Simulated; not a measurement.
# LuGeAu: how well frozen cores do, part 3 of 3

Aim: solve LuGeAu at one geometry with full-potential LAPW, frozen-core PAW and datasets made for this crystal, and see where they agree.

DFT PBE; a database cell (COD). «Crystal datasets» are all-electron PAW datasets made for this crystal.

**4. Datasets made for this crystal**

The input, input.yaml:

```yaml
crystal:
  lattice:
    - [4.3775016433, 0.0, 0.0]
    - [-2.1887508216, 3.7910276282, 0.0]
    - [0.0, 0.0, 7.1138]
  atoms:
    - { symbol: Lu, position: [0.0, 0.0, 0.9941] }
    - { symbol: Lu, position: [0.0, 0.0, 0.4941] }
    - { symbol: Ge, position: [0.3333333333, 0.6666666667, 0.2886] }
    - { symbol: Ge, position: [0.6666666667, 0.3333333333, 0.7886] }
    - { symbol: Au, position: [0.3333333333, 0.6666666667, 0.7] }
    - { symbol: Au, position: [0.6666666667, 0.3333333333, 0.2] }
kpoints:
  mp_grid: { grid: [9, 9, 5] }
  band_path:
    path:
      - [0.0, 0.0, 0.0]
      - [0.5, 0.0, 0.0]
      - [0.3333333333, 0.3333333333, 0.0]
      - [0.0, 0.0, 0.0]
      - [0.0, 0.0, 0.5]
      - [0.5, 0.0, 0.5]
      - [0.3333333333, 0.3333333333, 0.5]
      - [0.0, 0.0, 0.5]
      - [0.5, 0.0, 0.5]
    npoints: 8
scf:
  occupations: { method: fermi_dirac, width: 0.05 }
hamiltonian:
  xc: pbe
  pseudopotentials: { kind: all_electron, datasets: crystal }
output:
  forces: true
  stress: true
  eigenvalues: true
  efg: { contact_densities: true }
```

Output:

```text
hamiltonian.pseudopotentials.datasets: crystal makes datasets for this crystal and solves the spheres of its atoms anew in each pass: cutoff 340.0 eV, the density's 1360.0 eV; for an error of 0.50 meV an atom under PBE, 3.0 meV for the cell; an energy difference from a run of another recipe may be off by several times the error for the cell, under r2SCAN by more, where some 0.1 meV an atom stays at smaller errors; Ge in spheres of 1.270 Å, 14 of its electrons in bands; Lu in spheres of 1.376 Å, 25 of its electrons in bands; Au in spheres of 1.328 Å, 19 of its electrons in bands
Lu, Au: output.efg is read without spin–orbit coupling, which moves field gradients at and beside such atoms by some per cent and up to a factor of two; PAW files take it under magnetization.noncollinear and magnetization.spin_orbit
Engine: dft
Pseudopotentials: kind: all_electron
Pseudopotential: Lu, paw, valence charge 25, recommended cutoff 340 eV (normal), Koelling and Harmon's equation, gaussian nucleus
Pseudopotential: Ge, paw, valence charge 14, recommended cutoff 340 eV (normal), Koelling and Harmon's equation, gaussian nucleus
Pseudopotential: Au, paw, valence charge 19, recommended cutoff 340 eV (normal), Koelling and Harmon's equation, gaussian nucleus
Functional definition: PBE
  parameter kappa = 0.804
  parameter beta = 0.06672455060314922
  exchange = pbe_x(kappa = kappa, mu = beta*pi^2/3)
  correlation = pbe_c(beta = beta)
Crystal: 6 atoms, lattice volume = 118.055 Å³
Basis set: ecut = 340 eV, 1713 PW (Γ), exchange–correlation on 54×54×90 points (8 copies of the dense FFT grid, shifted against one another)
Bands: 70, of which v1, the nominal top of the filled ones, is band 58 counted from 1 (57 counted from 0)
Symmetry: 12 space group operations
Space group: P63mc (ITA 186), of the structure as read, at distance tolerance 4.9e-5 Å
k-points: 36 of 405 (time reversal used)
Non-local potential: Lu, projectors of the file, l = 0: 2, l = 1: 2, l = 2: 1, l = 3: 2
Non-local potential: Ge, projectors of the file, l = 0: 1, l = 1: 1, l = 2: 2
Non-local potential: Au, projectors of the file, l = 0: 2, l = 1: 2, l = 2: 2
PAW form: soft (Blöchl's): semilocal exchange-correlation on the pseudo side does not see the compensation charge
PAW one-centre angular grid: Lu, 590 points (default); XC on its mesh's 1827 points in the sphere
PAW one-centre angular grid: Ge, 590 points (default); XC on its mesh's 1883 points in the sphere
PAW one-centre angular grid: Au, 590 points (default); XC on its mesh's 1803 points in the sphere
Initial density: superposition of atomic densities (neutral atoms: chi_scale 0, normalization atom)
Initial wavefunctions: pseudopotential atomic-orbital guess
Functional: x = pbe(κ = 0.804, μ = 0.2195149727645171), c = pbe(β = 0.06672455060314922)
iter 1 solved again at ethr=1.05e-2 eV; its pass at ethr=1.00e-1 eV (dr2=1.22e1 eV) is discarded
SCF iter   1: F=—  HF=-1941175.410320 eV  |F-HF|=—  |Δ(HF+E_count)|=         —  Δρ=8.94e-2  dr2=1.23e1  ethr=1.05e-2  ⟨swp⟩=2.0  Hψ=11616  notcnv=0
preconditioner: auto → Resta (q_TF=auto, 2.720 Å⁻¹)  ε∞=6.0  [insulator: Δε(μ)=0.149 eV  Ē_g=15.017 eV  σ=0.050 eV  W_gap=0.51  n_scr=36 (ndim 8)  ℏωp=33.5 eV  f_vac=0.000  D(μ)=0.81/eV (n_scr^D=2)  ε∞_Penn≈6.0]
iter 2 solved again at ethr=7.40e-4 eV; its pass at ethr=1.05e-2 eV (dr2=8.58e-1 eV) is discarded
SCF iter   2: F=—  HF=-1941173.203500 eV  |F-HF|=—  |Δ(HF+E_count)|=    2.21e0  Δρ=2.41e-2  dr2=8.39e-1  ethr=7.40e-4  ⟨swp⟩=3.1  Hψ=10560  notcnv=0  defer=4
preconditioner: auto → Kerker (q_TF=auto, 2.720 Å⁻¹)  [metal: Δε(μ)=0.052 eV  Ē_g=15.111 eV  σ=0.050 eV  W_gap=0.25  n_scr=36 (ndim 8)  ℏωp=33.5 eV  f_vac=0.000  D(μ)=0.61/eV (n_scr^D=2)]
SCF iter   3: F=—  HF=-1941172.910642 eV  |F-HF|=—  |Δ(HF+E_count)|=   2.93e-1  Δρ=1.07e-2  dr2=1.76e-1  ethr=7.24e-4  ⟨swp⟩=3.3  Hψ=5210  notcnv=0  defer=3
SCF iter   4: F=—  HF=-1941172.948723 eV  |F-HF|=—  |Δ(HF+E_count)|=   3.81e-2  Δρ=6.79e-3  dr2=7.86e-2  ethr=1.52e-4  ⟨swp⟩=3.4  Hψ=6471  notcnv=0
SCF iter   5: F=—  HF=-1941172.954525 eV  |F-HF|=—  |Δ(HF+E_count)|=   5.80e-3  Δρ=3.11e-3  dr2=1.11e-2  ethr=6.78e-5  ⟨swp⟩=3.2  Hψ=6213  notcnv=0
SCF iter   6: F=—  HF=-1941172.945069 eV  |F-HF|=—  |Δ(HF+E_count)|=   9.46e-3  Δρ=1.29e-3  dr2=2.06e-3  ethr=9.55e-6  ⟨swp⟩=3.1  Hψ=6052  notcnv=0
SCF iter   7: F=—  HF=-1941172.951408 eV  |F-HF|=—  |Δ(HF+E_count)|=   6.34e-3  Δρ=1.01e-3  dr2=1.32e-3  ethr=1.78e-6  ⟨swp⟩=3.1  Hψ=5509  notcnv=0
SCF iter   8: F=—  HF=-1941172.951404 eV  |F-HF|=—  |Δ(HF+E_count)|=   3.61e-6  Δρ=2.47e-4  dr2=1.12e-4  ethr=1.14e-6  ⟨swp⟩=3.1  Hψ=4819  notcnv=0
SCF iter   9: F=—  HF=-1941172.951332 eV  |F-HF|=—  |Δ(HF+E_count)|=   7.23e-5  Δρ=1.16e-4  dr2=2.90e-5  ethr=9.62e-8  ⟨swp⟩=3.0  Hψ=6404  notcnv=0
SCF iter  10: F=—  HF=-1941172.951461 eV  |F-HF|=—  |Δ(HF+E_count)|=   1.29e-4  Δρ=6.51e-5  dr2=9.30e-6  ethr=2.50e-8  ⟨swp⟩=3.0  Hψ=5245  notcnv=0
SCF iter  11: F=—  HF=-1941172.951460 eV  |F-HF|=—  |Δ(HF+E_count)|=   5.81e-7  Δρ=3.47e-5  dr2=1.49e-6  ethr=8.02e-9  ⟨swp⟩=3.0  Hψ=6020  notcnv=0
SCF iter  12: F=—  HF=-1941172.951460 eV  |F-HF|=—  |Δ(HF+E_count)|=   1.68e-7  Δρ=1.76e-5  dr2=4.77e-7  ethr=1.28e-9  ⟨swp⟩=3.0  Hψ=5587  notcnv=0
SCF iter  13: F=-1941172.951460 eV  HF=-1941172.951460 eV  |F-HF|=6.08e-8  |Δ(HF+E_count)|=   4.84e-8  Δρ=7.36e-6  dr2=7.84e-8  ethr=4.11e-10  ⟨swp⟩=3.0  Hψ=5391  notcnv=0
SCF 1 converged in 13 iterations: F = -1941172.951463 eV  dr2 = 7.84e-8
  Residual-converged pass: ⟨swp⟩=3.1  Hψ=5141  notcnv=0  max |occ|·‖R‖ = 6.2e-6 eV (tolerance 6.7e-6 eV)  dr2=7.98e-8  dr2_onsite=3.49e-8  max |Δocc| = 1.7e-9
NSCF: frozen V_eff on 65 k-points
SCF converged after 13 iterations
Free energy (F): -1941172.951463 eV
Harris-Foulkes:  -1941172.951463 eV  (|F-HF|=6.08e-8)
Internal energy: -1941172.944871 eV  (E = F + TS)
E sigma→0 (E₀):  -1941172.948167 eV
Entropy (-TS):   -0.006592 eV (-1.099 meV/atom)
Past the cutoff: the bands carry plane waves up to 1.75 times it, of which those up to 1.5 times it add -0.000478 eV an atom, each by itself; the spheres take 0.000225 eV an atom off the energy for waves past 1.75 times it
By the cutoff:   a pressure is off by up to 0.006 GPa (1.2 times the spheres' own share and the shells' term, over an atom's volume, and 0.004 GPa: a bound that held against runs at twice the plane waves)
Past the cutoffs: a stress includes 0.0028 GPa for waves and charges beyond them, in addition to the slope of what the spheres take
In the spheres:  the bands' charges fall short by 3.9e-6 e at most (sound up to 1e-3)
Fermi energy:    19.660568 eV
--- Per-component energies (eV) ---
  The terms above E_closure are by the made datasets' own strengths, without shells solved beside the bands.
--- Forces (eV/Å), atoms counted from 1 ---
  atom   1  Lu     0.00000000     0.00000000     0.00023204
  atom   2  Lu     0.00000000    -0.00000000     0.00023204
  atom   3  Ge     0.00000000    -0.00000000     0.02421954
  atom   4  Ge    -0.00000000     0.00000000     0.02421954
  atom   5  Au     0.00000000    -0.00000000    -0.02448020
  atom   6  Au     0.00000000     0.00000000    -0.02448020
  max |Σ_I F_I| component: 5.72e-5 eV/Å
--- Stress (GPa, compression-positive) ---
        4.746697      -0.000000       0.000000
       -0.000000       4.746697       0.000000
        0.000000       0.000000       2.749821
  P = ⅓ Tr σ = 4.0811 GPa (40.811 kbar)
--- PAW observables at the nuclei: V_zz in 10²¹ V/m², potentials from the cell's mean, atoms counted from 1 ---
  atom   1  Lu V_zz =    -0.685060   η = 0.0000   by run symmetry: allowed
            electrostatic potential = -13873.087182 V   contact ρ = 6961822.275083 e/Å³
  atom   2  Lu V_zz =    -0.685060   η = 0.0000   by run symmetry: allowed
            electrostatic potential = -13873.087182 V   contact ρ = 6961822.275083 e/Å³
  atom   3  Ge V_zz =    +5.045046   η = 0.0000   by run symmetry: allowed
            electrostatic potential = -4330.931322 V   contact ρ = 210321.035746 e/Å³
  atom   4  Ge V_zz =    +5.045046   η = 0.0000   by run symmetry: allowed
            electrostatic potential = -4330.931322 V   contact ρ = 210321.035746 e/Å³
  atom   5  Au V_zz =    +9.592915   η = 0.0000   by run symmetry: allowed
            electrostatic potential = -16456.129643 V   contact ρ = 13070969.743120 e/Å³
  atom   6  Au V_zz =    +9.592915   η = 0.0000   by run symmetry: allowed
            electrostatic potential = -16456.129643 V   contact ρ = 13070969.743120 e/Å³
--- Band table (eV; the first three rows and the last of 36) ---
  k-point 0: bands = ["-87.2989", "-87.2989", "-38.7512", "-38.7512", "-38.7511", "-38.7511", "-38.6249", "-38.6233", "-37.2332", "-37.2255", "-8.0759", "-7.9427", "-7.9427", "-7.9206", "-7.9206", "-7.8585", "-5.2323", "-5.2323", "-5.2315", "-5.2306", "-5.2274", "-5.2274", "-5.2128", "-5.2128", "-5.2103", "-5.2103", "8.0897", "9.6119", "13.0219", "13.0219", "13.2114", "13.2114", "13.4425", "13.5173", "13.7659", "13.7659", "13.8900", "13.8900", "13.9625", "13.9870", "13.9870", "14.0074", "14.0240", "14.0247", "14.0259", "14.0285", "14.0285", "14.0469", "14.1279", "14.1279", "14.4469", "14.4469", "14.9691", "18.0206", "18.0206", "19.2125", "20.1021", "20.2160", "20.5389", "20.5389", "20.6440", "20.6440", "21.0695"]
  k-point 1: bands = ["-87.2989", "-87.2989", "-38.7512", "-38.7512", "-38.7511", "-38.7511", "-38.6247", "-38.6235", "-37.2325", "-37.2262", "-8.0556", "-7.9406", "-7.9406", "-7.9227", "-7.9227", "-7.8797", "-5.2318", "-5.2318", "-5.2314", "-5.2307", "-5.2279", "-5.2279", "-5.2125", "-5.2125", "-5.2106", "-5.2106", "8.2046", "9.4218", "13.0432", "13.0432", "13.1980", "13.1980", "13.3474", "13.4776", "13.7861", "13.7861", "13.8853", "13.8853", "13.9670", "13.9968", "13.9968", "14.0035", "14.0248", "14.0258", "14.0306", "14.0306", "14.0418", "14.0475", "14.1274", "14.1274", "14.3827", "14.3827", "15.4727", "18.2104", "18.2104", "19.0520", "19.6209", "20.0804", "20.1273", "20.1273", "20.7328", "20.7328", "21.7853"]
  k-point 2: bands = ["-87.2989", "-87.2989", "-38.7512", "-38.7512", "-38.7511", "-38.7511", "-38.6243", "-38.6239", "-37.2306", "-37.2282", "-8.0020", "-7.9351", "-7.9351", "-7.9349", "-7.9283", "-7.9283", "-5.2312", "-5.2309", "-5.2306", "-5.2306", "-5.2291", "-5.2291", "-5.2119", "-5.2119", "-5.2112", "-5.2112", "8.5276", "8.9842", "13.0967", "13.0967", "13.1567", "13.1567", "13.3088", "13.3836", "13.8319", "13.8319", "13.8684", "13.8684", "13.9776", "13.9918", "14.0225", "14.0225", "14.0251", "14.0255", "14.0337", "14.0337", "14.0498", "14.0504", "14.1482", "14.1482", "14.2468", "14.2468", "16.6040", "17.9272", "18.7160", "18.7160", "19.4056", "19.4056", "19.7434", "19.9781", "21.0005", "21.0005", "21.4253"]
  k-point 35: bands = ["-87.2989", "-87.2989", "-38.7527", "-38.7524", "-38.7516", "-38.7516", "-38.6232", "-38.6232", "-37.2293", "-37.2276", "-7.9935", "-7.9593", "-7.9593", "-7.9515", "-7.9515", "-7.9301", "-5.2334", "-5.2321", "-5.2317", "-5.2317", "-5.2305", "-5.2305", "-5.2125", "-5.2118", "-5.2118", "-5.2117", "9.9914", "9.9914", "13.2421", "13.2421", "13.3948", "13.4757", "13.5774", "13.5774", "13.7380", "13.8117", "13.9618", "13.9618", "13.9909", "13.9909", "13.9954", "14.0015", "14.0269", "14.0269", "14.0323", "14.0487", "14.0954", "14.0954", "14.1757", "14.2143", "14.4096", "14.4096", "15.0089", "15.0089", "15.7423", "16.4136", "18.0377", "18.0377", "20.4714", "20.4714", "21.4438", "21.9731", "22.3118"]
```

Run time: 4 min. Hardware: 2 threads, shared host.

Read from it: pressure 4.08 GPa; no gap; largest force 0.024 eV/Å; Vzz Lu1 -0.69 (η = 0.00), Ge3 5.05 (η = 0.00), Au5 9.59 (η = 0.00) (10²¹ V/m²).

```csv
atom,contact density (e/Å³)
Lu1,6961822
Ge3,210321
Au5,1.307097e+07
```

**5. Comparison**

| method | pressure (GPa) | largest force (eV/Å) | Vzz Lu1 (10²¹ V/m²) | Vzz Ge3 (10²¹ V/m²) | Vzz Au5 (10²¹ V/m²) | SCF cycles, all passes |
| --- | --- | --- | --- | --- | --- | --- |
| LAPW | 4.08 | 0.024 | – | – | – | 9 |
| PAW | 4.07 | 0.025 | -0.68 | 5.01 | 9.14 | 8 |
| crystal datasets | 4.08 | 0.024 | -0.69 | 5.05 | 9.59 | 13 |

**6. Outcome**

What follows sums up all 3 parts.

| quantity | value |
| --- | --- |
| pressure | LAPW 4.08, PAW 4.07, crystal datasets 4.08 GPa |
| gap (LAPW) | none |
| largest force | LAPW 0.024, PAW 0.025, crystal datasets 0.024 eV/Å |
| Bader charges (PAW) | Lu1 +1.62, Ge3 -0.40, Au5 -1.22 e |

What this shows: The pressure of 4.1 GPa pushes the cell to expand, with the atoms held in place. Bands cross the Fermi level: the crystal is a metal at this level. The field gradient at Au5, the largest by crystal datasets, is 9.14 by PAW and 9.59 by crystal datasets (10²¹ V/m²), within 5 %. No spin–orbit coupling: at heavy atoms the gradients can be off by tens of per cent for that reason. In pressure, PAW differs from LAPW by -0.01 GPa. The forces differ by at most 1 meV/Å in a component, on a largest force of 0.024 eV/Å. LAPW took about 5 times as long as PAW (6.4 min against 73 s, on a shared host and with the outputs that each input asks for). Spin-orbit coupling is left out, though the cell holds Au; in elements this heavy it can shift bands and gaps by tenths of an eV.
